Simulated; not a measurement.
The system is CuO (Tenorite).

```
Cu O
1.0
     2.34185   -1.71130    0.00000
     2.34185    1.71130    0.00000
    -0.85003    0.00000    5.05787
Cu O
2 2
Direct
  0.50000 0.00000 0.50000
  0.00000 0.50000 0.00000
  0.41840 0.58160 0.75000
  0.58160 0.41840 0.25000
```

| Item | Value |
| --- | --- |
| Program | unnamed code |
| Task | relaxation of cell and atoms |
| Functional | r2SCAN |
| Potentials or basis | built-in PAW |
| Cutoff | 500 eV (not typed: the program's choice for these potentials) |
| k mesh | 10 × 10 × 5 |
| Occupations | fermi-dirac, width 0.05 eV |
| Spin | no spin polarisation |

At the start: volume 10.13 Å³/atom.

Problem. Where does the relaxation end?

Solution. It ends after 13 steps and the volume is 10.73 Å³/atom (+5.9 %); space group P4_2/mmc (No. 131, to 0.05 Å).

The path:
| step | energy change (eV) | largest force (eV/Å) | volume (Å³) |
| --- | --- | --- | --- |
| 1 | 0.0000 | 0.2855 | 40.54 |
| 2 | -0.0152 | 0.2394 | 40.77 |
| 3 | -0.0588 | 0.0518 | 41.29 |
| 4 | -0.0740 | 0.0003 | 42.96 |
| 5 | -0.0947 | 0.0611 | 42.99 |
| 6 | -0.0997 | 0.0009 | 42.75 |
| 7 | -0.1001 | 0.0009 | 42.77 |
| 8 | -0.1002 | 0.0007 | 42.77 |
| 9 | -0.1093 | 0.0003 | 42.77 |
| 10 | -0.1115 | 0.0253 | 42.98 |
| 11 | -0.1122 | 0.0002 | 42.92 |
| 12 | -0.1122 | 0.0011 | 42.93 |
| 13 | -0.1125 | 0.0011 | 42.93 |

Final structure:
```
CELL_PARAMETERS angstrom
2.04345 -2.04380 0.15903
2.04345 2.04380 0.15903
-0.39825 0.00000 5.10826
ATOMIC_POSITIONS crystal
Cu 0.50000 0.00000 0.50000
Cu 0.00000 0.50000 0.00000
O 0.50001 0.49999 0.75000
O 0.49999 0.50001 0.25000
```

Caveat: the plane-wave basis is chosen anew once the cell has moved, so the energies of steps on either side of that aren't comparable; the run has no spin polarisation; the PAW data sets come from PBE, with cores solved anew for the run's functional, which leaves a small shift of forces and pressure.

The r2SCAN cell relaxation behind this (4 atoms in its input) took 2.8 min of wall time on 2 threads of Arm Neoverse V2, with a peak memory of 0.56 GiB. Launch command: `dft run input.yaml --threads 2 --pin off --max-ram 5632MiB --backend cpu --events-out ev --progress --plain --runs-dir out`. The host was shared, and the program was a development build.
